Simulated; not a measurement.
InP: pressure against volume scale

Free energy against uniform scaling of the volume at fixed shape and fractions; periodic cell, basis, potentials, k mesh and filling as listed. The results are calculated, by an electronic-structure code.

The cell before it is scaled or strained (space group P6_3mc, No. 186):
```
InP
1.0
      4.1820     0.0000     0.0000
     -2.0910     3.6217     0.0000
      0.0000     0.0000     6.8627
In P
2 2
Direct
  0.66667 0.33333 0.50020
  0.33333 0.66667 0.00020
  0.66667 0.33333 0.87480
  0.33333 0.66667 0.37480
```

Settings of every row: functional PBEsol; dispersion none; potentials PAW; wave cutoff 500 eV; density cutoff 2000 eV; k mesh 6x6x4; k shift 0x0x0; occupations fixed; smearing width 0 eV; spin none; SCF threshold exponent -9.

Limits: coarse k mesh, up to 40 meV an atom off; stress loosely converged; the cell comes from a prototype or a list of computed structures and needn't be the stable phase.

```csv
row,volume scale,V (Å³/atom),pressure (GPa),energy above lowest point (meV/atom)
1,0.9406,24.442,2.73,7.4
2,0.9703,25.214,?,?
3,1,25.986,-1.5,2.7
4,1.0297,26.757,-3.13,14
5,1.0594,27.529,-4.5,32.5
```

Question: what pressure should row 2 give?

Worked fit of pressure. Take u = (V_r/V)^(2/3) − 1 with V_r = 26.372 Å³ an atom, which is twice the finite (Eulerian) strain; such expansions in the strain, on which the Birch-Murnaghan equation of state is built, carry the rest volume and the bulk modulus. The shown rows have u = 0.05197, 0.00988, -0.00962, -0.02822. Least squares give pressure = −2.352 + 83.72 × u + 270.5 × u² GPa; a straight line predicts inner rows, each left out in turn, worse (root mean square 0.26 against 0.0047 GPa). All shown rows lie on it to the printed digit. The pressure vanishes at u = 0.0259, or V = 25.38 Å³ an atom, and there the bulk modulus at fixed shape and fractions is B = −V dP/dV = (2/3)(1 + u) dP/du = 66.9 GPa. Letting shape and atoms relax would as a rule lower it, by much in layered, chain or molecular crystals. The withheld row has u = 0.03039, so the fit gives −2.352 + 83.72 × (0.03039) + 270.5 × (0.03039)² = 0.44 GPa.

The calculation gave 0.43 GPa. The fit lies 0.01 GPa (2.3 % of the value, 0.14 % of the column's range) above it, one unit of the last digit.

The other values of row 2: energy above lowest point 0 meV/atom.

Cost: 5 timed runs behind this (inputs of 4 atoms) needed 4.7 to 9.2 s of wall time each (median 6.1 s), on one thread of Intel Xeon at 2.3 GHz. The hosts were shared, so the times are rough. The program was a development build.
